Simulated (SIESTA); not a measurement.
Input of a SIESTA 5.4.2 run:

run.py

```python
from ase.io import read
from ase.calculators.siesta import Siesta
from ase.units import Ry, GPa

atoms = read("POSCAR")

fdf = {
    'SCFMustConverge': False,
    'OccupationFunction': 'FD',
    'ElectronicTemperature': '0.05 eV',
    'MaxSCFIterations': '120',
    'SCF.Mixer.Method': 'Pulay',
    'SCF.Mixer.Weight': '0.25',
    'SCF.Mixer.History': '8',
    'SCF.DM.Tolerance': '5.0e-05',
    'SCF.H.Tolerance': '1.0e-03 eV',
    'WriteForces': 'true',
    'Charge.Mulliken': 'end',
    'PAO.Basis': ['Zr.1 5', 'n=4 0 2', '  3.490 0.000', 'n=5 0 2', '  9.132 0.000', 'n=4 1 2', '  4.057 0.000', 'n=5 1 1', '  9.132', 'n=4 2 2', '  7.370 0.000'],
}
calc = Siesta(
    label="ZrO2",
    command="siesta < PREFIX.fdf > PREFIX.out",
    pseudo_path="pseudos",
    pseudo_qualifier="",
    xc=('GGA', 'RPBE'),
    basis_set="DZP",
    mesh_cutoff=800 * Ry,
    energy_shift=0.003 * Ry,
    kpts=[4, 4, 4],
    spin="non-polarized",
    fdf_arguments=fdf,
)
atoms.calc = calc

print(f"energy = {atoms.get_potential_energy():.6f} eV")
free = atoms.get_potential_energy(force_consistent=True)
print(f"free energy = {free:.6f} eV")
print("forces (eV/A):")
print(atoms.get_forces(apply_constraint=False).round(6))
print("stress (GPa, Voigt order, tension positive):", (atoms.get_stress() / GPa).round(4))
```

POSCAR

```
ZrO2
1.0
    5.1487000000      0.0000000000      0.0000000000
    0.0000000000      5.2023000000      0.0000000000
   -0.8477618041      0.0000000000      5.2551587544
Zr O
4 8
Direct
    0.2762000000      0.4603000000      0.7090000000
    0.7238000000      0.9603000000      0.7910000000
    0.7238000000      0.5397000000      0.2910000000
    0.2762000000      0.0397000000      0.2090000000
    0.0694000000      0.1685000000      0.8463000000
    0.9306000000      0.6685000000      0.6537000000
    0.9306000000      0.8315000000      0.1537000000
    0.0694000000      0.3315000000      0.3463000000
    0.4490000000      0.7441000000      0.9792000000
    0.5510000000      0.2441000000      0.5208000000
    0.5510000000      0.2559000000      0.0208000000
    0.4490000000      0.7559000000      0.4792000000
```

Potentials or basis: PseudoDojo 0.4 standard (PBE files), DZP (energy shift 0.003 Ry; two zetas on semicore shells).

The run is started by

```console
$ python run.py
```

Estimate the band gap on the k mesh.

3.51 eV, indirect (least direct gap 3.59 eV).

Estimate the pressure.

14.1 GPa.

Stress tensor (GPa, compression positive):
```
14.33  0.00  0.24
 0.00 14.61  0.00
 0.24  0.00 13.33
```

Caveat: the potentials were made for another functional, which shifts forces and pressure; the basis of atomic orbitals isn't converged, which shifts pressures, moduli and gaps.

**What was measured.**

“The Role of Oxygen Vacancies in Phase Transition and the Optical Absorption Properties within Nanocrystalline ZrO2”, 2024, pmc:11173411 quotes, for a bulk crystal of ZrO2: band gap 5.83 eV (direct).

Measured direct gap of ZrO2: 5.83 eV (direct; quoted in “The Role of Oxygen Vacancies in Phase Transition and the Optical Absorption Properties within Nanocrystalline ZrO2”, 2024, pmc:11173411). This calculation gives 3.59 eV (-2.24 eV). Spin-orbit coupling on Zr is left out. The value is that of RPBE in an atomic basis (PseudoDojo 0.4 standard (PBE files), DZP (energy shift 0.003 Ry; two zetas on semicore shells)), whose error adds to the functional's, on a finite k mesh, which can miss the band edges, without temperature or zero-point motion. Semilocal functionals fall short of measured gaps as a rule.

A run of the RPBE single point behind this (12 atoms in its input) took 3.2 min of wall time on one thread of Intel Xeon 6975P-C (Granite Rapids). The host was shared, so the time is rough.
